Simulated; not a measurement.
**ZnS with indium replacing Zn: Gradients around a point defect**

Defect: indium replacing Zn, cell charge +1, 32 atoms; a supercell of ZnS (wurtzite type, P6_3mc) built from a structure deposited in the COD, with all atoms left at the host's positions.

```yaml
crystal:
  lattice:
    - [7.62200, 0.00000, 0.00000]
    - [-3.81100, 6.60085, 0.00000]
    - [0.00000, 0.00000, 12.46800]
  atoms:
    - { symbol: In, position: [0.16667, 0.33333, 0.00000] }
    - { symbol: Zn, position: [0.16667, 0.33333, 0.50000] }
    - { symbol: Zn, position: [0.16667, 0.83333, 0.00000] }
    - { symbol: Zn, position: [0.16667, 0.83333, 0.50000] }
    - { symbol: Zn, position: [0.66667, 0.33333, 0.00000] }
    - { symbol: Zn, position: [0.66667, 0.33333, 0.50000] }
    - { symbol: Zn, position: [0.66667, 0.83333, 0.00000] }
    - { symbol: Zn, position: [0.66667, 0.83333, 0.50000] }
    - { symbol: Zn, position: [0.33333, 0.16667, 0.25000] }
    - { symbol: Zn, position: [0.33333, 0.16667, 0.75000] }
    - { symbol: Zn, position: [0.33333, 0.66667, 0.25000] }
    - { symbol: Zn, position: [0.33333, 0.66667, 0.75000] }
    - { symbol: Zn, position: [0.83333, 0.16667, 0.25000] }
    - { symbol: Zn, position: [0.83333, 0.16667, 0.75000] }
    - { symbol: Zn, position: [0.83333, 0.66667, 0.25000] }
    - { symbol: Zn, position: [0.83333, 0.66667, 0.75000] }
    - { symbol: S, position: [0.16667, 0.33333, 0.19250] }
    - { symbol: S, position: [0.16667, 0.33333, 0.69250] }
    - { symbol: S, position: [0.16667, 0.83333, 0.19250] }
    - { symbol: S, position: [0.16667, 0.83333, 0.69250] }
    - { symbol: S, position: [0.66667, 0.33333, 0.19250] }
    - { symbol: S, position: [0.66667, 0.33333, 0.69250] }
    - { symbol: S, position: [0.66667, 0.83333, 0.19250] }
    - { symbol: S, position: [0.66667, 0.83333, 0.69250] }
    - { symbol: S, position: [0.33333, 0.16667, 0.44250] }
    - { symbol: S, position: [0.33333, 0.16667, 0.94250] }
    - { symbol: S, position: [0.33333, 0.66667, 0.44250] }
    - { symbol: S, position: [0.33333, 0.66667, 0.94250] }
    - { symbol: S, position: [0.83333, 0.16667, 0.44250] }
    - { symbol: S, position: [0.83333, 0.16667, 0.94250] }
    - { symbol: S, position: [0.83333, 0.66667, 0.44250] }
    - { symbol: S, position: [0.83333, 0.66667, 0.94250] }
```

Atom numbers follow the list; atoms alike are taken as one site, whose name carries the number of the first.

The defect sits at fractional position (0.1667, 0.3333, 0.0000).

All values are calculated (DFT, PBE, plane waves and PAW, scalar-relativistic, 420 eV cutoff, Γ-centred 3×3×2 k-points, Fermi–Dirac smearing 0.01 eV, cell charge +1), not measured.

V_zz is the principal component of the electric field gradient with the largest magnitude, η = (V_xx − V_yy)/V_zz and C_Q = eQV_zz/h.

Moments used: Q(115In) = 772.0 mb; Q(33S) = -69.40 mb; Q(67Zn) = 122.0 mb.

The last gradient column comes from a run on the pure host: its own cell of 4 atoms at the same lattice, PBE, 10×10×6 k-points, atoms as given. Small differences can come from the two k-meshes. The host run has forces up to 0.3 eV/Å, so its positions are off equilibrium and its gradients hang on them.

Question: List the sites by distance from the defect with their parameters.

Answer: The run is not spin-polarised.

```tsv
site	atoms alike	distance (Å)	V_zz (10²¹ V/m²)	η	C_Q (MHz)	V_zz (η) in the pure host
In	1	0.00	4.15	0.00	77.5	Zn 1.82 (0.00)
S26	3	2.31	3.99	0.52	-6.69	-0.62 (0.00)
S17	1	2.40	3.38	0.00	-5.67	-0.62 (0.00)
Zn3	3	3.81	-1.08	0.67	-3.17	1.82 (0.00)
Zn9	3	3.82	-1.18	0.98	-3.47	1.82 (0.00)
Zn10	3	3.82	3.41	0.05	10.0	1.82 (0.00)
S18	1	3.83	-0.46	0.00	0.778	-0.62 (0.00)
S32	1	4.46	-2.01	0.00	3.37	-0.62 (0.00)
S19	3	4.50	-0.47	0.90	0.795	-0.62 (0.00)
S31	1	7.06	-0.025	0.00	0.042	-0.62 (0.00)
Zn4	3	7.31	2.20	0.05	6.48	1.82 (0.00)
```

The nearest sites are listed, then the nearest (where missing) and the farthest of each element: 11 of 16 sites, with |V_zz| up to 2.43 on the others.

Against the pure host, among the host's own atoms, the gradient tensor moves most on S17 at 2.40 Å, by 4.00 along its most changed direction (V_zz from -0.62 to 3.38); on Zn4, the farthest listed (7.31 Å), it moves by 0.38. On S26, Zn3, Zn9 and S19 the largest value lies along another axis than in the host, so the two V_zz can't be compared directly. On S17 the defect's part outweighs the host's, and V_zz turns sign along the same axis.

The impurity has 4 S at 2.31–2.40 Å.

The defect repeats with the cell of 32 atoms, so it feels its images. Zn3, S32, S19, S31 and Zn4 lie about as near to a second image as to the first, so V_zz and η there (zeros too) aren't those beside a lone defect. A uniform background compensates the cell's charge. Without spin–orbit coupling (the program notes it for In) the gradients can shift by some per cent, and by up to a factor of two, as the program warns. The neighbours have not yet relaxed around the defect (largest force 2.0 eV/Å), and relaxing can change the values around it severalfold. Where η is near 1 the sign of V_zz means little.

Hardware: 1 thread of Arm Neoverse N1 (aarch64; 8 cores open to the job, memory cap 3.0 GiB, no GPU), a shared host with a load of 1.0 a core. Wall time 4 min, CPU time 4 min, peak memory 1.3 GiB.
